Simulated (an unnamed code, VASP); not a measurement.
**Na2CuH4C4O10 (Wheatleyite) in two plane-wave programs**

Wanted: the spread between two codes on one cell, functional and k mesh. The structure shown is the end of the unnamed-code relaxation below.

Calculated with the unnamed code; plane waves, with VASP 6.6.1 beside it; electric field gradients at PBEsol, DFT+U and electric field gradients at r2SCAN, DFT+U.

### Step 1. Set-up

The cell holds 21 atoms: 1 Cu, 2 Na, 10 O, 4 C and 4 H. Its edges and angles: a = 3.576 Å, b = 7.533 Å, c = 9.473 Å, α = 104.1°, β = 98.1°, γ = 103.7°.

### Step 2. The unnamed code: relaxation, PBEsol, DFT+U

The unnamed code runs on its default PAW (the set named soft_2) files.

This run makes the geometry at which the two programs are then compared.

The input, input.yaml:

```yaml
crystal:
  lattice:
    - [3.576, 0.0, 0.0]
    - [-1.7822440508, 7.3194081451, 0.0]
    - [-1.3347573701, -2.7014015615, 8.9810122685]
  atoms:
    - { symbol: Cu, position: [0.0, 0.0, 0.0], spin: 1.0 }
    - { symbol: Na, position: [0.6906, 0.2979, 0.57239] }
    - { symbol: Na, position: [0.3094, 0.7021, 0.42761] }
    - { symbol: O, position: [0.2872, 0.3945, 0.7525] }
    - { symbol: O, position: [0.7128, 0.6055, 0.2475] }
    - { symbol: O, position: [0.5751, 0.0016, 0.3564] }
    - { symbol: O, position: [0.4249, 0.9984, 0.6436] }
    - { symbol: O, position: [0.1238, 0.3436, 0.3952] }
    - { symbol: O, position: [0.8762, 0.6564, 0.6048] }
    - { symbol: O, position: [0.6627, 0.9086, 0.1244] }
    - { symbol: O, position: [0.3373, 0.0914, 0.8756] }
    - { symbol: O, position: [0.1903, 0.2327, 0.1623] }
    - { symbol: O, position: [0.8097, 0.7673, 0.8377] }
    - { symbol: C, position: [0.734, 0.0279, 0.2544] }
    - { symbol: C, position: [0.266, 0.9721, 0.7456] }
    - { symbol: C, position: [0.0406, 0.22, 0.2756] }
    - { symbol: C, position: [0.9594, 0.78, 0.7244] }
    - { symbol: H, position: [0.3288, 0.3282, 0.8304] }
    - { symbol: H, position: [0.6712, 0.6718, 0.1696] }
    - { symbol: H, position: [0.4384, 0.5279, 0.8117] }
    - { symbol: H, position: [0.5616, 0.4721, 0.1883] }
magnetization:
  spin_polarized: true
kpoints:
  mp_grid: { grid: [6, 3, 3] }
scf:
  lower_state_search: "off"
  occupations: { method: fermi_dirac, width: 0.02 }
hamiltonian:
  xc: pbesol
  hubbard: [{ species: Cu, l: d, u_eff: 6 }]
output:
  efg:
    contact_densities: true
    quadrupole_moments_barn: { Cu: -0.22, Na: 0.104, O: -0.02558, H: 0.00285783 }
  forces: true
  stress: true
relax:
  f_tol: 0.03
  max_steps: 40
```

Started as:

```sh
$ dft run input.yaml --threads 4 --pin off --max-ram 16384MiB --backend cpu --events-out ev --progress --plain --runs-dir out
```

Numbers of over 12 decimals in the logs are rounded to 6 here.

Log:

```text
Warning: output.stress: scf.convergence.dr2_threshold = 1e-7 eV (the SCF's general default) is looser than the 2.1e-9 eV advised for a printed stress (1e-10 eV for each atom of the cell: 21). What an SCF threshold leaves in a stress goes as its square root, and in the free energy as the threshold itself, and one threshold admits the most on a small cell: [figures from the program's tests cut] Every solve of this run  [...]
Cu: projections on atomic orbitals take those of the free atom [Ne] 3s2 3p6 3d10 4s1, of charge +0.00 (hamiltonian.pseudopotentials.projection_atoms); the dataset's partial waves leave at most 2.0e-6 of an orbital's norm unspanned inside its sphere
Na: projections on atomic orbitals take those of the free atom [He] 2s2 2p6 3s1, of charge +0.00 (hamiltonian.pseudopotentials.projection_atoms); the dataset's partial waves leave at most 1.8e-8 of an orbital's norm unspanned inside its sphere
O: projections on atomic orbitals take those of the free atom [He] 2s2 2p4, of charge +0.00 (hamiltonian.pseudopotentials.projection_atoms); the dataset's partial waves leave at most 1.9e-8 of an orbital's norm unspanned inside its sphere
C: projections on atomic orbitals take those of the free atom [He] 2s2 2p2, of charge +0.00 (hamiltonian.pseudopotentials.projection_atoms); the dataset's partial waves leave at most 3.7e-9 of an orbital's norm unspanned inside its sphere
H: projections on atomic orbitals take those of the free atom 1s1, of charge +0.00 (hamiltonian.pseudopotentials.projection_atoms); the dataset's partial waves leave at most 1.2e-11 of an orbital's norm unspanned inside its sphere
Engine: dft, x86_64-unknown-linux-gnu
Pseudopotentials: kind: paw
Pseudopotential: Cu, paw, valence charge 19, recommended cutoff 420 eV (normal), Cu.paw
Pseudopotential: Na, paw, valence charge 9, recommended cutoff 420 eV (normal), Na.paw
Pseudopotential: O, paw, valence charge 6, recommended cutoff 420 eV (normal), O.paw
Pseudopotential: C, paw, valence charge 4, recommended cutoff 420 eV (normal), C.paw
Pseudopotential: H, paw, valence charge 1, recommended cutoff 420 eV (normal), H.paw
Functional definition: PBEsol
  exchange = pbesol_x
  correlation = pbesol_c
Crystal: 21 atoms, lattice volume = 235.071 Å³
Basis set: ecut = 420 eV, 4565 PW (Γ), exchange–correlation on 48×108×128 points (8 copies of the dense FFT grid, shifted against one another)
Bands: 80, of which v1, the nominal top of the filled ones, is band 59 counted from 1 (58 counted from 0)
Symmetry: 2 space group operations
Space group: P-1 (ITA 2), of the structure as read, at distance tolerance 6.2e-5 Å
Magnetic group: BNS 2.4 (UNI 4), of the structure as read, at distance tolerance 6.2e-5 Å
k-points: 28 of 54
Non-local potential: Cu, projectors of the file, l = 0: 3, l = 1: 2, l = 2: 3, l = 3: 1
Non-local potential: Na, projectors of the file, l = 0: 3, l = 1: 2, l = 2: 1
Non-local potential: O, projectors of the file, l = 0: 2, l = 1: 2, l = 2: 1
Non-local potential: C, projectors of the file, l = 0: 2, l = 1: 2, l = 2: 1
Non-local potential: H, projectors of the file, l = 0: 2, l = 1: 1
PAW form: soft (Blöchl's): semilocal exchange-correlation on the pseudo side does not see the compensation charge
PAW frozen core: Cu, regenerated for the run's functional, and the local potential with it (the file was generated under x = pbe(κ = 0.804, μ = 0.219515), c = pbe(β = 0.066725))
PAW frozen core: Na, regenerated for the run's functional, and the local potential with it (the file was generated under x = pbe(κ = 0.804, μ = 0.219515), c = pbe(β = 0.066725))
PAW frozen core: O, regenerated for the run's functional, and the local potential with it (the file was generated under x = pbe(κ = 0.804, μ = 0.219515), c = pbe(β = 0.066725))
PAW frozen core: C, regenerated for the run's functional, and the local potential with it (the file was generated under x = pbe(κ = 0.804, μ = 0.219515), c = pbe(β = 0.066725))
[...]
Free energy (F): -16198.056328 eV
Harris-Foulkes:  -16198.056328 eV  (|F-HF|=2.33e-8)
Internal energy: -16198.056328 eV  (E = F + TS)
E sigma→0 (E₀):  -16198.056328 eV
Fermi energy:    2.747481 eV
--- Per-component energies (eV) ---
  E_band       = -1570.451023
  E_kinetic    = 2699.680450
  E_local      = -15755.674349  (includes V_loc(G=0)·N_el)
  E_nonlocal   = 1227.186941
  E_hartree    = 6308.838492
  E_xc         = -1109.184997
  E_vxc        = -1417.192188  (∫ρ·V_xc dr)
  E_hubbard    = 0.880782  (on-site DFT+U / exact-exchange correction)
  E_vhub       = -26.331462  (the Hubbard potential's part of the band-sum identity)
  E_paw        = -4042.674079  (= ΣΔE_a)
  E_vpaw       = -915.828715  (= ΣTr[D̂ρ^β])
  E_aug_tail   = 0.020401  (compensation charges beyond the density's cutoff)
  E_ewald      = -5527.882841
  E_core_change = 0.752871  (= ΣΔE_core)
  E_smearing   = -0.000000  (= −TS)
  E_closure    = -0.000000  (closes the sum)
  Σ components = -16198.056328   (vs F -16198.056328, Δ=0.00e0)
--- Forces (eV/Å), atoms counted from 1 ---
  atom   1  Cu     0.00000000     0.00000000     0.00000000
  atom   2  Na    -0.00099452    -0.00040883     0.00311656
  atom   3  Na     0.00099452     0.00040883    -0.00311656
[...]
electrostatic potential = -3747.841483 V   contact ρ = 147244.222999 e/Å³   contact ρ_s (e/Å³): all electrons -1.593136, valence +0.518458
  atom   2  Na V_zz =    -0.578445   η = 0.7408   by run symmetry: allowed   C_q = -1.4546 MHz
            electrostatic potential = -975.754271 V   contact ρ = 5875.712915 e/Å³   contact ρ_s (e/Å³): all electrons -0.002981, valence -0.002869
  atom   3  Na V_zz =    -0.578445   η = 0.7408   by run symmetry: allowed   C_q = -1.4546 MHz
            electrostatic potential = -975.754271 V   contact ρ = 5875.712915 e/Å³   contact ρ_s (e/Å³): all electrons -0.002981, valence -0.002869
  atom   4  O  V_zz =   -13.376410   η = 0.8213   by run symmetry: allowed   C_q = +8.2736 MHz
            electrostatic potential = -616.684457 V   contact ρ = 2140.883808 e/Å³   contact ρ_s (e/Å³): all electrons +0.002726, valence +0.006075
  atom   5  O  V_zz =   -13.376410   η = 0.8213   by run symmetry: allowed   C_q = +8.2736 MHz
            electrostatic potential = -616.684457 V   contact ρ = 2140.883808 e/Å³   contact ρ_s (e/Å³): all electrons +0.002726, valence +0.006075
  atom   6  O  V_zz =   -13.210572   η = 0.1189   by run symmetry: allowed   C_q = +8.1710 MHz
            electrostatic potential = -616.594781 V   contact ρ = 2144.041768 e/Å³   contact ρ_s (e/Å³): all electrons +0.009830, valence +0.037612
  atom   7  O  V_zz =   -13.210572   η = 0.1189   by run symmetry: allowed   C_q = +8.1710 MHz
            electrostatic potential = -616.594781 V   contact ρ = 2144.041768 e/Å³   contact ρ_s (e/Å³): all electrons +0.009830, valence +0.037612
  atom   8  O  V_zz =   -13.178949   η = 0.1806   by run symmetry: allowed   C_q = +8.1515 MHz
            electrostatic potential = -616.563728 V   contact ρ = 2143.768270 e/Å³   contact ρ_s (e/Å³): all electrons +0.010173, valence +0.037195
  atom   9  O  V_zz =   -13.178949   η = 0.1806   by run symmetry: allowed   C_q = +8.1515 MHz
            electrostatic potential = -616.563728 V   contact ρ = 2143.768270 e/Å³   contact ρ_s (e/Å³): all electrons +0.010173, valence +0.037195
  atom  10  O  V_zz =    +8.768911   η = 0.7158   by run symmetry: allowed   C_q = -5.4238 MHz
            electrostatic potential = -615.840003 V   contact ρ = 2143.837935 e/Å³   contact ρ_s (e/Å³): all electrons +0.334609, valence +0.471823
  atom  11  O  V_zz =    +8.768911   η = 0.7158   by run symmetry: allowed   C_q = -5.4238 MHz
            electrostatic potential = -615.840003 V   contact ρ = 2143.837935 e/Å³   contact ρ_s (e/Å³): all electrons +0.334609, valence +0.471823
  atom  12  O  V_zz =    +8.707924   η = 0.5790   by run symmetry: allowed   C_q = -5.3860 MHz
            electrostatic potential = -615.830623 V   contact ρ = 2143.687150 e/Å³   contact ρ_s (e/Å³): all electrons +0.370582, valence +0.505022
  atom  13  O  V_zz =    +8.707924   η = 0.5790   by run symmetry: allowed   C_q = -5.3860 MHz
            electrostatic potential = -615.830623 V   contact ρ = 2143.687150 e/Å³   contact ρ_s (e/Å³): all electrons +0.370582, valence +0.505022
  atom  14  C  V_zz =    +3.312362   η = 0.5198   by run symmetry: allowed
            electrostatic potential = -406.602435 V   contact ρ = 860.743921 e/Å³   contact ρ_s (e/Å³): all electrons -0.027328, valence -0.029246
  atom  15  C  V_zz =    +3.312362   η = 0.5198   by run symmetry: allowed
            electrostatic potential = -406.602435 V   contact ρ = 860.743921 e/Å³   contact ρ_s (e/Å³): all electrons -0.027328, valence -0.029246
  atom  16  C  V_zz =    +3.358992   η = 0.4937   by run symmetry: allowed
            electrostatic potential = -406.568405 V   contact ρ = 860.743582 e/Å³   contact ρ_s (e/Å³): all electrons -0.027331, valence -0.029071
  atom  17  C  V_zz =    +3.358992   η = 0.4937   by run symmetry: allowed
            electrostatic potential = -406.568405 V   contact ρ = 860.743582 e/Å³   contact ρ_s (e/Å³): all electrons -0.027331, valence -0.029071
  atom  18  H  V_zz =    +3.600860   η = 0.1179   by run symmetry: allowed   C_q = +0.2488 MHz
            electrostatic potential = -35.040280 V   contact ρ = 2.841271 e/Å³   contact ρ_s (e/Å³): all electrons -0.000237, valence -0.000239
  atom  19  H  V_zz =    +3.600860   η = 0.1179   by run symmetry: allowed   C_q = +0.2488 MHz
            electrostatic potential = -35.040280 V   contact ρ = 2.841271 e/Å³   contact ρ_s (e/Å³): all electrons -0.000237, valence -0.000239
  atom  20  H  V_zz =    +3.406921   η = 0.1150   by run symmetry: allowed   C_q = +0.2354 MHz
            electrostatic potential = -35.043934 V   contact ρ = 2.798218 e/Å³   contact ρ_s (e/Å³): all electrons -0.000395, valence -0.000396
  atom  21  H  V_zz =    +3.406921   η = 0.1150   by run symmetry: allowed   C_q = +0.2354 MHz
            electrostatic potential = -35.043934 V   contact ρ = 2.798218 e/Å³   contact ρ_s (e/Å³): all electrons -0.000395, valence -0.000396
Occupation matrices written to <dir>
--- Relaxed structure (6 steps of the walk, 6 accepted, 0 SCFs on fresh bases) ---
  F+E_penalty+E_count = -16198.05632815 eV   max|allowed force component| = 2.097e-2 eV/Å
  atoms:
    - { symbol: Cu, position: [0.0, 0.0, 0.0] }
    - { symbol: Na, position: [0.702869, 0.299691, 0.574832] }
    - { symbol: Na, position: [0.297131, 0.700309, 0.425168] }
    - { symbol: O, position: [0.308018, 0.394031, 0.751421] }
    - { symbol: O, position: [0.691982, 0.605969, 0.248579] }
    - { symbol: O, position: [0.570383, 0.0049698, 0.357901] }
    - { symbol: O, position: [0.429617, 0.995030, 0.642099] }
    - { symbol: O, position: [0.122429, 0.347207, 0.396091] }
    - { symbol: O, position: [0.877571, 0.652793, 0.603909] }
    - { symbol: O, position: [0.673963, 0.904903, 0.127608] }
    - { symbol: O, position: [0.326037, 0.095097, 0.872392] }
    - { symbol: O, position: [0.191492, 0.235961, 0.162221] }
    - { symbol: O, position: [0.808508, 0.764039, 0.837779] }
    - { symbol: C, position: [0.735591, 0.029304, 0.255686] }
    - { symbol: C, position: [0.264409, 0.970696, 0.744314] }
    - { symbol: C, position: [0.040001, 0.221719, 0.275970] }
    - { symbol: C, position: [0.959999, 0.778281, 0.724030] }
    - { symbol: H, position: [0.352347, 0.319649, 0.821188] }
    - { symbol: H, position: [0.647653, 0.680351, 0.178812] }
    - { symbol: H, position: [0.477330, 0.526151, 0.797929] }
    - { symbol: H, position: [0.522670, 0.473849, 0.202071] }
[key lines of the parts left out:]
P = ⅓ Tr σ = 0.1240 GPa (1.240 kbar)
```

It took 29 s on 4 threads of AMD EPYC 9R45 (Zen 5), shared host; peak memory 1.5 GiB.

[end of part 1 of 4]

[Lines on the potential files, build, host, timing and source positions are cut from VASP's logs without a mark.]

[Logs are printed without paths, hosts, clocks, repeated set-up lines and the standing remarks that a program may print on its own settings, such as how far it seeks lower states.]

[Hosts, paths, dates, database ids (printed as entryN), source tags and the programs' standing remarks are cut or masked in the printed files.]
